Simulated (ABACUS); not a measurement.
# Nb (Im-3m) in ABACUS: further runs, part 2 of 2

ABACUS 3.10.1.

## 3. Band structure, MS2

Contents of INPUT:

```
INPUT_PARAMETERS
suffix              Nb
calculation         nscf
basis_type          pw
pseudo_dir          ./
symmetry            -1
dft_functional      MGGA_X_MS2+GGA_C_REGTPSS
ecutwfc             95.0
pseudo_rcut         10
nspin               1
nbands              17
ks_solver           dav
smearing_method     fd
smearing_sigma      0.00367493
scf_thr             1e-08
scf_nmax            100
mixing_type         broyden
mixing_beta         0.7
mixing_tau          1
init_chg            file
pw_diag_thr         1e-07
out_band            1
kpar                4
```

Contents of STRU:

```
ATOMIC_SPECIES
Nb 92.9064 Nb_ONCV_PBE-1.2.upf

LATTICE_CONSTANT
1.8897261246

LATTICE_VECTORS
-1.6639500000 1.6639500000 1.6639500000
1.6639500000 -1.6639500000 1.6639500000
1.6639500000 1.6639500000 -1.6639500000

ATOMIC_POSITIONS
Direct

Nb
0.0
1
0.0000000000 0.0000000000 0.0000000000 1 1 1
```

Contents of KPT:

```
K_POINTS
8
Line
0.00000000 0.00000000 0.00000000 10 // G
0.50000000 -0.50000000 0.50000000 10 // H
0.00000000 0.00000000 0.50000000 10 // N
0.00000000 0.00000000 0.00000000 10 // G
0.25000000 0.25000000 0.25000000 10 // P
0.50000000 -0.50000000 0.50000000 1 // H
0.25000000 0.25000000 0.25000000 10 // P
0.00000000 0.00000000 0.50000000 1 // N
```

Potentials or basis: SG15 ONCV 1.2 PBE, plane waves.

The run is started by

```bash
OMP_NUM_THREADS=1 mpirun -np 4 abacus > log
```

running log:

```text
ABACUS v3.10.1

               Atomic-orbital Based Ab-initio Computation at UStc

 ------------------------------------------------------------------------------------

 READING GENERAL INFORMATION
                           global_out_dir = OUT.Nb/
                           global_in_card = INPUT
                               pseudo_dir = ./
                              orbital_dir =
                                    DSIZE = 4
                                    GSIZE = 1

 READING UNITCELL INFORMATION
                                    ntype = 1
                  lattice constant (Bohr) = 1.88973
              lattice constant (Angstrom) = 1

 READING ATOM TYPE 1
                               atom label = Nb
                      L=0, number of zeta = 1
                      L=1, number of zeta = 1
                      L=2, number of zeta = 1
             number of atom for this type = 1

                        TOTAL ATOM NUMBER = 1
DIRECT COORDINATES
    atom                   x                   y                   z     mag                  vx                  vy                  vz
taud_Nb1            0.0000000000        0.0000000000        0.0000000000  0.0000        0.0000000000        0.0000000000        0.0000000000

                          Volume (Bohr^3) = 124.359
                             Volume (A^3) = 18.4281

 Lattice vectors: (Cartesian coordinate: in unit of a_0)
             -1.66395            +1.66395            +1.66395
             +1.66395            -1.66395            +1.66395
             +1.66395            +1.66395            -1.66395
 Reciprocal vectors: (Cartesian coordinate: in unit of 2 pi/a_0)
                   +0            +0.30049            +0.30049
             +0.30049                  +0            +0.30049
             +0.30049            +0.30049                  +0
 The esolver type has been set to : ksdft_pw

                PAO radial cut off (Bohr) = 10

 Read in pseudopotential file is Nb_ONCV_PBE-1.2.upf
                     pseudopotential type = NC
          exchange-correlation functional = PBE
                 nonlocal core correction = 0
                        valence electrons = 13
                                     lmax = 2
                           number of zeta = 0
                     number of projectors = 6
                           L of projector = 0
                           L of projector = 0
                           L of projector = 1
                           L of projector = 1
                           L of projector = 2
                           L of projector = 2
 XC functional updated to : MGGA_X_MS2+GGA_C_REGTPSS
          exchange-correlation functional = MGGA_X_MS2+GGA_C_REGTPSS
     initial pseudo atomic orbital number = 0

 SETUP THE ELECTRONS NUMBER
            electron number of element Nb = 13
      total electron number of element Nb = 13
            AUTOSET number of electrons:  = 13
[... 94 lines left out ...]

 SETUP NONLOCAL PSEUDOPOTENTIALS IN PLANE WAVE BASIS
 Nb non-local projectors:
 projector 1 L=0
 projector 2 L=0
 projector 3 L=1
 projector 4 L=1
 projector 5 L=2
 projector 6 L=2
      TOTAL NUMBER OF NONLOCAL PROJECTORS = 18

 Init Non-Local PseudoPotential table :
 Init Non-Local-Pseudopotential done.

                                     npwx = 1961

 -------------------------------------------
 NONSELF-CONSISTENT
 -------------------------------------------
                                 init_chg = file
 try to read charge from file
 Read in the charge density: OUT.Nb//Nb-CHARGE-DENSITY.restart
 try to read kinetic energy density from file
 Read in the kinetic energy density: OUT.Nb//Nb-TAU-DENSITY.restart

 PW ALGORITHM --------------- ION=   1  ELEC=   1--------------------------------
 k(1/62) Iter steps (avg)=18 threshold=1e-07
 k(2/62) Iter steps (avg)=17 threshold=1e-07
 k(3/62) Iter steps (avg)=14 threshold=1e-07
 k(4/62) Iter steps (avg)=16 threshold=1e-07
 k(5/62) Iter steps (avg)=30 threshold=1e-07
 k(6/62) Iter steps (avg)=19 threshold=1e-07
 k(7/62) Iter steps (avg)=19 threshold=1e-07
 k(8/62) Iter steps (avg)=15 threshold=1e-07
 k(9/62) Iter steps (avg)=17 threshold=1e-07
 k(10/62) Iter steps (avg)=21 threshold=1e-07
 k(11/62) Iter steps (avg)=16 threshold=1e-07
 k(12/62) Iter steps (avg)=30 threshold=1e-07
 k(13/62) Iter steps (avg)=24 threshold=1e-07
 k(14/62) Iter steps (avg)=21 threshold=1e-07
 k(15/62) Iter steps (avg)=18 threshold=1e-07
 k(16/62) Iter steps (avg)=17 threshold=1e-07
[... levels at 16 k points of this process ...]

 Density error is 0.00000000000
                          Error Threshold = 1.00000000000e-07
----------------------------------------------------------
     Energy           Rydberg                 eV
----------------------------------------------------------
 E_KohnSham     -113.0485344335      -1538.1042188445
 E_KS(sigma->0) -113.0477621838      -1538.0937118484
 E_Harris       -113.0485344335      -1538.1042188445
 E_band         -4.3031688646        -58.5476160145
 E_one_elec     -17.1557010137       -233.4152869709
 E_Hartree      14.3661639524        195.4616881551
 E_xc           -12.4600131282       -169.5271756986
 E_Ewald        -97.7974397446       -1330.6024303378
 E_entropy(-TS) -0.0015444994        -0.0210139923
 E_descf        0.0000000000         0.0000000000
 E_exx          0.0000000000         0.0000000000
 E_Fermi        1.5011064666         20.4236012502
----------------------------------------------------------

 charge density convergence is achieved
 final etot is -1538.1042188 eV
 EFERMI = 20.423601250 eV

 STATE ENERGY(eV) AND OCCUPATIONS    NSPIN == 1
 1/16 kpoint (Cartesian) = 0.0000 0.0000 0.0000 (1961 pws)
       1       -38.0008      0.0322581
       2       -11.5661      0.0322581
       3       -11.5661      0.0322581
       4       -11.5661      0.0322581
       5        13.7069      0.0322581
       6        20.4377      0.0138720
[... 9 lines left out ...]
      16        48.1151        0.00000
[... 82 lines left out ...]
       4       -11.9991      0.0322581
       5        17.1953      0.0322581
       6        18.9644      0.0322581
[... 9 lines left out ...]
      16        44.0831        0.00000
      17        48.3916        0.00000

[... levels at 10 further k points ...]

 --------------------------------------------
 !FINAL_ETOT_IS -1538.104218844486 eV
 --------------------------------------------

 Output bands in file: OUT.Nb/BANDS_1.dat
```

The run converged, but a check on its numbers failed (symmetry, net force, bounds or a known fault of this set-up), so they aren't taken as properties of the crystal.

Caveat: the density is read from an earlier self-consistent run, whose mesh may be coarse; the potentials were made for another functional, which shifts forces and pressure.

## 4. Equation of state, MS2, 17.32 Å³/atom (volume scaled by 0.94)

Contents of run_abacus.py:

```python
"""ABACUS run from a structure file: ASE reads it, the script writes STRU, KPT and INPUT."""
import re
import subprocess
from ase.io import read
from ase.units import Bohr

atoms = read("POSCAR")
atoms = atoms[(-atoms.numbers).argsort(kind="stable")]  # ABACUS lists atoms element by element
pseudo = {'Nb': 'Nb_ONCV_PBE-1.2.upf'}
orbital = {}
magmoms = None
kmesh = [7, 7, 7]
params = {
    'suffix': 'Nb',
    'calculation': 'scf',
    'basis_type': 'pw',
    'pseudo_dir': './',
    'symmetry': 1,
    'dft_functional': 'MGGA_X_MS2+GGA_C_REGTPSS',
    'ecutwfc': 95,
    'pseudo_rcut': 10,
    'nspin': 1,
    'nbands': 11,
    'ks_solver': 'dav',
    'smearing_method': 'fd',
    'smearing_sigma': 0.00367493,
    'scf_thr': 1e-08,
    'scf_nmax': 100,
    'mixing_type': 'broyden',
    'mixing_beta': 0.7,
    'cal_force': 1,
    'cal_stress': 1,
    'mixing_tau': 1,
    'kpar': 4,
}

symbols = atoms.get_chemical_symbols()
elements = list(dict.fromkeys(symbols))
lines = ["ATOMIC_SPECIES"] + [f"{e} {atoms.get_masses()[symbols.index(e)]:.4f} {pseudo[e]}" for e in elements]
if orbital:
    lines += ["", "NUMERICAL_ORBITAL"] + [orbital[e] for e in elements]
lines += ["", "LATTICE_CONSTANT", f"{1 / Bohr:.10f}", "", "LATTICE_VECTORS"]
lines += [" ".join(f"{x:.10f}" for x in v) for v in atoms.cell]
lines += ["", "ATOMIC_POSITIONS", "Direct"]
for e in elements:
    lines += ["", e, "0.0", str(symbols.count(e))]
    for i, p in enumerate(atoms.get_scaled_positions(wrap=False)):
        if symbols[i] == e:
            mag = "" if magmoms is None else " mag " + " ".join(str(x) for x in (magmoms[i] if isinstance(magmoms[i], list) else [magmoms[i]]))
            lines.append(" ".join(f"{x:.10f}" for x in p) + " 1 1 1" + mag)
open("STRU", "w").write("\n".join(lines) + "\n")
open("KPT", "w").write("K_POINTS\n0\nGamma\n%d %d %d 0 0 0\n" % tuple(kmesh))
open("INPUT", "w").write("INPUT_PARAMETERS\n" + "".join(f"{k:<20s}{v}\n" for k, v in params.items()))

done = subprocess.run(['mpirun', '-np', '4', 'abacus'])
if done.returncode:
    raise SystemExit(done.returncode)
log = open("OUT.Nb/running_scf.log").read()
print("final energy (eV):", re.findall(r"FINAL_ETOT_IS (\S+)", log))
```

Contents of POSCAR:

```
Nb
1.0
   -1.6299823056      1.6299823056      1.6299823056
    1.6299823056     -1.6299823056      1.6299823056
    1.6299823056      1.6299823056     -1.6299823056
Nb
1
Direct
    0.0000000000      0.0000000000      0.0000000000
```

The run is started by

```bash
OMP_NUM_THREADS=1 python run_abacus.py > log
```

It converged, with:

```
Free energy            : -1537.1697 eV
Pressure               : 120.1 GPa
Band gap on the k mesh : none (metal or under the smearing width)
```

Caveat: the k mesh is coarse (spacing up to 0.39 Å⁻¹), so the values aren't converged; the potentials were made for another functional, which shifts forces and pressure.

## 5. Equation of state, MS2, 18.06 Å³/atom (volume scaled by 0.98)

run_abacus.py is that of step 4.

Contents of POSCAR:

```
Nb
1.0
   -1.6527822138      1.6527822138      1.6527822138
    1.6527822138     -1.6527822138      1.6527822138
    1.6527822138      1.6527822138     -1.6527822138
Nb
1
Direct
    0.0000000000      0.0000000000      0.0000000000
```

The run is started by

```bash
OMP_NUM_THREADS=1 python run_abacus.py > log
```

Results (log left out):

```yaml
Free_energy: -1537.2715 eV
Pressure: 106.9 GPa
Band_gap_on_the_k_mesh: none (metal or under the smearing width)
```

Caveat: the k mesh is coarse (spacing up to 0.38 Å⁻¹), so the values aren't converged; the potentials were made for another functional, which shifts forces and pressure.

## 6. Equation of state, MS2, 18.80 Å³/atom (volume scaled by 1.02)

run_abacus.py is that of step 5.

Contents of POSCAR:

```
Nb
1.0
   -1.6749698576      1.6749698576      1.6749698576
    1.6749698576     -1.6749698576      1.6749698576
    1.6749698576      1.6749698576     -1.6749698576
Nb
1
Direct
    0.0000000000      0.0000000000      0.0000000000
```

Potentials or basis: SG15 ONCV 1.2 PBE, plane waves.

The run is started by

```bash
OMP_NUM_THREADS=1 python run_abacus.py > log
```

Hardware: 4 MPI ranks of Intel Xeon Platinum 8375C at 2.90GHz (Ice Lake), shared host.

The run converged. Its results:

- Free energy: -1537.3361 eV
- Pressure: 95.2 GPa
- Band gap on the k mesh: none (metal or under the smearing width)

Caveat: the k mesh is coarse (spacing up to 0.38 Å⁻¹), so the values aren't converged; the potentials were made for another functional, which shifts forces and pressure.

## 7. Equation of state, MS2, 19.53 Å³/atom (volume scaled by 1.06)

run_abacus.py is that of step 6.

Contents of POSCAR:

```
Nb
1.0
   -1.6965847559      1.6965847559      1.6965847559
    1.6965847559     -1.6965847559      1.6965847559
    1.6965847559      1.6965847559     -1.6965847559
Nb
1
Direct
    0.0000000000      0.0000000000      0.0000000000
```

The run is started by

```bash
OMP_NUM_THREADS=1 python run_abacus.py > log
```

It converged, with:

| Quantity | Value |
| --- | --- |
| Free energy | -1537.3688 eV |
| Pressure | 85.0 GPa |
| Band gap on the k mesh | none (metal or under the smearing width) |

Caveat: the k mesh is coarse (spacing up to 0.37 Å⁻¹), so the values aren't converged; the potentials were made for another functional, which shifts forces and pressure.

## 8. Equation of state, MS2

Potentials or basis: SG15 ONCV 1.2 PBE, plane waves.

No new run: the results of the series are fitted here.

Results:

* Equilibrium volume: 20.05 Å³/atom (rough: see the caveat)
* Bulk modulus: 145 GPa (rough)

Energy against volume, from the lowest point:
```tsv
volume (Å³/atom)	energy (meV/atom)
17.322	199.08
18.060	97.33
18.797	32.72
19.534	0.00
```

Caveat: the k mesh is coarse (spacing up to 0.38 Å⁻¹), so the values aren't converged; the minimum lies near or beyond the end of the volumes run; the potentials were made for another functional, which shifts forces and pressure.

## 9. Band structure, LDA

INPUT: that of step 3 with these lines changed.

```diff
@@ -6,4 +6,4 @@
 symmetry            -1
-dft_functional      MGGA_X_MS2+GGA_C_REGTPSS
-ecutwfc             95.0
+dft_functional      pz
+ecutwfc             82.0
 pseudo_rcut         10
@@ -18,3 +18,2 @@
 mixing_beta         0.7
-mixing_tau          1
 init_chg            file
```

STRU: that of step 3 with these lines changed.

```diff
@@ -1,3 +1,3 @@
 ATOMIC_SPECIES
-Nb 92.9064 Nb_ONCV_PBE-1.2.upf
+Nb 92.9064 Nb.upf
 
@@ -12,3 +12,3 @@
 ATOMIC_POSITIONS
-Direct
+Cartesian
```

KPT is that of step 3.

Potentials or basis: PseudoDojo NC SR 0.4.1 LDA stringent, plane waves.

The run is started by

```bash
OMP_NUM_THREADS=1 mpirun -np 4 abacus > log
```

Levels at the corners of the path, in eV from the Fermi level:
| point | band 2 | band 3 | band 4 | band 5 | band 6 | band 7 | band 8 | band 9 | band 10 | band 11 |
| --- | --- | --- | --- | --- | --- | --- | --- | --- | --- | --- |
| Γ | -29.64 | -29.64 | -29.64 | -5.89 | 0.35 | 0.35 | 0.35 | 3.17 | 3.17 | 14.26 |
| H | -30.52 | -30.52 | -30.52 | -3.61 | -3.61 | 5.47 | 5.47 | 5.47 | 8.88 | 8.88 |
| N | -30.92 | -30.05 | -29.65 | -3.65 | -1.61 | 2.22 | 3.19 | 3.85 | 6.22 | 11.63 |
| Γ | -29.64 | -29.64 | -29.64 | -5.89 | 0.35 | 0.35 | 0.35 | 3.17 | 3.17 | 14.26 |
| P | -30.29 | -30.29 | -30.29 | -1.07 | -1.07 | -1.07 | 3.98 | 3.98 | 9.07 | 11.74 |
| H | -30.52 | -30.52 | -30.52 | -3.61 | -3.61 | 5.47 | 5.47 | 5.47 | 8.88 | 8.88 |
| P | -30.29 | -30.29 | -30.29 | -1.07 | -1.07 | -1.07 | 3.98 | 3.98 | 9.07 | 11.74 |
| N | -30.92 | -30.05 | -29.65 | -3.65 | -1.61 | 2.22 | 3.19 | 3.85 | 6.22 | 11.63 |

Caveat: the density is read from an earlier self-consistent run, whose mesh may be coarse.
